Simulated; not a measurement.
Al2Cu:

```
Cu Al
1.0
    -2.03034    2.03034    2.85109
     2.03034   -2.03034    2.85109
     2.03034    2.03034   -2.85109
Cu Al
1 2
Direct
  0.50000 0.50000 0.00000
  0.25000 0.75000 0.50000
  0.75000 0.25000 0.50000
```

The cell comes from a database or a generator and needn't be the stable form of this composition.

Base run:

| Item | Value |
| --- | --- |
| Program | unnamed code |
| Functional | PBEsol |
| Potentials or basis | all-electron LAPW, scalar-relativistic |
| Cutoff | 239 eV (chosen from the basis error) |
| Basis error allowed | 0.002 eV/atom |
| k mesh | 9 × 9 × 9 |
| Occupations | fermi-dirac, width 0.05 eV |
| Spin | no spin polarisation |

Its results: pressure -0.1 GPa.

Question: The run is repeated on the same cell with these changes: functional from PBEsol to r2SCAN. What comes out?

Answer: Pressure 0.4 GPa.

Wall-clock times with 3 atoms in the input: PBEsol band structure, 13 s; r2SCAN band structure, 15 s. They ran on 2 threads of Arm Neoverse V2. This isn't a like-for-like benchmark. The hosts were shared, and the program was a development build.
